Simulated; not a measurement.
## Trial inputs on MgZnO2

All trials start from this input:

```yaml
crystal:
  lattice:
    - [1.5218139929, 0.8786197184, 4.9464700837]
    - [-1.5218139929, 0.8786197184, 4.9464700837]
    - [0.0, -1.7572394369, 4.9464700837]
  atoms:
    - { symbol: Mg, position: [0.0, 0.0, 0.0] }
    - { symbol: Zn, position: [0.5, 0.5, 0.5] }
    - { symbol: O, position: [0.252913, 0.252913, 0.252913] }
    - { symbol: O, position: [0.747087, 0.747087, 0.747087] }
basis:
  ecutwfc: 420
kpoints:
  mp_grid: { grid: [9, 9, 9] }
hamiltonian:
  xc: pbe
scf:
  occupations: { method: gaussian, width: 0.1 }
output:
  forces: true
  stress: true
  eigenvalues: true
```

Command:

```bash
dft run input.yaml --threads 1 --pin off --max-ram 1331MiB --backend cpu --events-out ev --progress --plain --runs-dir out
```

The run converges in 6 SCF iterations on 85 irreducible k-points: pressure -0.60 GPa, largest force 0.081 eV/Å, gap on the sampled k-points 2.40 eV.

Settings here are deliberately varied, not converged. Each trial's input is given as a difference from the reference's; energies are extrapolated to zero smearing where there is one, and pressure is positive in compression. Charged cells sit in a uniform background, and their pressures hang on that convention.

Problem. Trial 1:

```diff
 kpoints:
-  mp_grid: { grid: [9, 9, 9] }
+  mp_grid: { grid: [9, 1, 7] }
 scf:
+  n_extra_bands: 8
+magnetization:
+  spin_polarized: true
+  initial_magnetization: 0.0
+  spin_locking: { lock_magnetization: hard }
```

What happens?

Solution. The run converges in 9 SCF iterations on 32 irreducible k-points: energy 2.88 meV per atom below the reference, pressure -0.95 GPa, largest force 0.040 eV/Å, gap on the sampled k-points 2.52 eV, cell moment 0.00 μB. It warns that no starting moments were given; that the SCF threshold is loose for the stress; that the mesh lowers the symmetry.

Problem. Trial 2:

```diff
 crystal:
   atoms:
-    - { symbol: Mg, position: [0.0, 0.0, 0.0] }
+    - { symbol: Mg, position: [0.0, 0.0, 0.0], spin: 0.1 }
 basis:
-  ecutwfc: 420
+  ecutwfc: "41 Ry"
 kpoints:
-  mp_grid: { grid: [9, 9, 9] }
+  mp_grid: { kspacing: 0.8 }
 hamiltonian:
-  xc: pbe
+  xc: revpbe
 scf:
+  lower_state_search: "off"
 output:
+  populations: true
+magnetization:
+  spin_polarized: true
```

What happens?

Solution. The run converges in 14 SCF iterations on 13 irreducible k-points: pressure 3.04 GPa, largest force 0.058 eV/Å, gap on the sampled k-points 2.46 eV, cell moment 0.00 μB. It warns that the starting moments were lost. Forces of revPBE on these PAW sets can be off by 10 %.

Problem. Trial 3:

```diff
 crystal:
   atoms:
-    - { symbol: O, position: [0.252913, 0.252913, 0.252913] }
+    - { symbol: O, position: [0.252913, 0.252913, 0.252913], spin: 2.0 }
 basis:
-  ecutwfc: 420
+  ecutwfc: 250
 kpoints:
-  mp_grid: { grid: [9, 9, 9] }
+  mp_grid: { grid: [7, 9, 1], shift: [0.25, 0.25, 0.25] }
 scf:
+  lower_state_search: "off"
 output:
+  populations: true
+magnetization:
+  spin_polarized: true
```

What does the program give?

Solution. The run converges in 17 SCF iterations on 63 irreducible k-points: energy 1.22 eV per atom above the reference, pressure -5.36 GPa (unreliable at so low a cutoff), largest force 0.268 eV/Å (unreliable too), gap on the sampled k-points 3.60 eV, cell moment 0.00 μB. It warns that the cutoff lies under the recommended one, 420 eV for these potentials; that the starting moments were lost; that the mesh lowers the symmetry.

Problem. Trial 4:

```diff
 crystal:
   atoms:
-    - { symbol: O, position: [0.747087, 0.747087, 0.747087] }
+    - { symbol: O, position: [0.747087, 0.747087, 0.747087], spin: -0.1 }
-basis:
-  ecutwfc: 420
+basis: {}
 kpoints:
-  mp_grid: { grid: [9, 9, 9] }
+  mp_grid: { kspacing: 1.3 }
 hamiltonian:
+  dispersion: d4
 scf:
+  lower_state_search: "off"
 output:
+  populations: true
+magnetization:
+  spin_polarized: true
```

What does the program give?

Solution. The run converges in 15 SCF iterations on 4 irreducible k-points: pressure -2.35 GPa, largest force 0.261 eV/Å, gap on the sampled k-points 2.26 eV, cell moment 0.00 μB. It warns that the starting moments were lost.

Problem. Trial 5:

```diff
+total_charge: 0.25
 kpoints:
-  mp_grid: { grid: [9, 9, 9] }
+  mp_grid: { grid: [4, 5, 5] }
 scf:
+  eigensolver: { kind: davidson, full_accuracy: true }
+  max_iter: 61
 output:
+  efg: {}
```

How does this run end?

Solution. The run converges in 9 SCF iterations on 33 irreducible k-points: pressure 2.09 GPa (with the neutralising background of the charged cell), largest force 0.283 eV/Å, no gap. It warns that the mesh lowers the symmetry.

Problem. Trial 6:

```diff
 crystal:
   atoms:
-    - { symbol: Mg, position: [0.0, 0.0, 0.0] }
+    - { symbol: Mg, position: [0.0, 0.0, 0.0], spin: 2.0 }
 kpoints:
-  mp_grid: { grid: [9, 9, 9] }
+  mp_grid: { grid: [3, 3, 3] }
 hamiltonian:
-  xc: pbe
+  xc: blyp
 scf:
+  lower_state_search: "off"
+  mixing: { algorithm: msr1 }
+  initial_density: { chi_scale: 0, normalization: atom }
+  max_iter: 97
 output:
+  populations: true
+magnetization:
+  spin_polarized: true
```

How does this run end?

Solution. The run converges in 14 SCF iterations on 6 irreducible k-points: pressure 3.60 GPa, largest force 0.095 eV/Å, gap on the sampled k-points 2.62 eV, cell moment 0.00 μB. It warns that the starting moments were lost. Forces of BLYP on these PAW sets can be off by 10 %.

Problem. Trial 7:

```diff
 basis:
+  ecutrho_ratio: 10
 kpoints:
-  mp_grid: { grid: [9, 9, 9] }
+  mp_grid: { grid: [6, 6, 6] }
 scf:
-  occupations: { method: gaussian, width: 0.1 }
+  occupations: { method: gaussian, width: "0.005 Ry" }
+  n_extra_bands: 5
```

What happens?

Solution. The run converges in 6 SCF iterations on 32 irreducible k-points: energy 0.17 meV per atom above the reference, pressure -0.60 GPa, largest force 0.081 eV/Å, gap on the sampled k-points 2.40 eV.

Problem. Trial 8:

```diff
 crystal:
+  symmetry: { detect: true }
 basis:
-  ecutwfc: 420
+  ecutwfc: "11 Ha"
 kpoints:
-  mp_grid: { grid: [9, 9, 9] }
+  mp_grid: { grid: [3, 3, 3] }
+  band_path: { path: [[0, 0, 0], [0.5, 0, 0], [0.5, 0.5, 0.5]], npoints: 4 }
 scf:
-  occupations: { method: gaussian, width: 0.1 }
+  occupations: { method: fixed }
+  mixing: { algorithm: msr1, beta: 0.82, ndim: 12 }
+  initial_density: { chi_scale: 0, normalization: atom }
+  max_iter: 100
```

What happens?

Solution. The run converges in 9 SCF iterations on 6 irreducible k-points: energy 296 meV per atom above the reference, pressure -0.58 GPa, largest force 0.138 eV/Å, gap on the sampled k-points 2.40 eV. It warns that the cutoff lies under the recommended one, 420 eV for these potentials.

Wall times with 4 atoms in the input: BLYP single point, 2.1 s; PBE+D4 single point, 2.2 s; revPBE single point, 3.5 s; PBE single point (6 runs), 0.85 to 12 s each. They ran on one thread (processor not recorded). The times give a sense of scale, and aren't a controlled comparison. The program was a development build.
